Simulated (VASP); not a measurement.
Input of a VASP 6.6.1 run:

File INCAR:

```
PREC = Accurate ; ENCUT = 520
EDIFF = 1E-6 ; ISMEAR = 0
SIGMA = 0.1 ; LREAL = F
LASPH = T ; NELM = 100
ALGO = Fast ; ISIF = 2
LWAVE = F ; LCHARG = T
GGA = PE ; LELF = T
LVHAR = T ; NBANDS = 26
```

The input KPOINTS:

```
regular mesh
0
Gamma
  12 12 12
```

Contents of POSCAR:

```
AlCu3
1.0
    3.8093882127      0.2182426002      0.2182426002
    0.2182426002      3.8093882127     -0.2182426002
    0.2182426002     -0.2182426002      3.8093882127
Al Cu
1 3
Direct
    0.0000000000      0.0000000000      0.0000000000
    0.5000000000      0.5000000000      0.0000000000
    0.5000000000      0.0000000000      0.5000000000
    0.0000000000      0.5000000000      0.5000000000
```

Potentials or basis: VASP PAW PBE potentials, release 64 (Al, Cu).

Run with:

```bash
$ cat potpaw_PBE.64/Al/POTCAR potpaw_PBE.64/Cu/POTCAR > POTCAR
$ mpirun -np 1 vasp_std > vasp.out
```

Task: What does it give for the band gap on the k mesh?

Result: None (metal or under the smearing width).

Task: Predict the pressure.

Result: -5.9 GPa.

Stress tensor (GPa, compression positive):
```
-5.94 -5.84 -5.84
-5.84 -5.94  5.84
-5.84  5.84 -5.94
```

Cost: the PBE single point behind this (4 atoms in its input) took 2.8 min on one MPI rank of Intel Xeon Platinum 8488C (Sapphire Rapids). The host was shared with other jobs, which can slow a run.
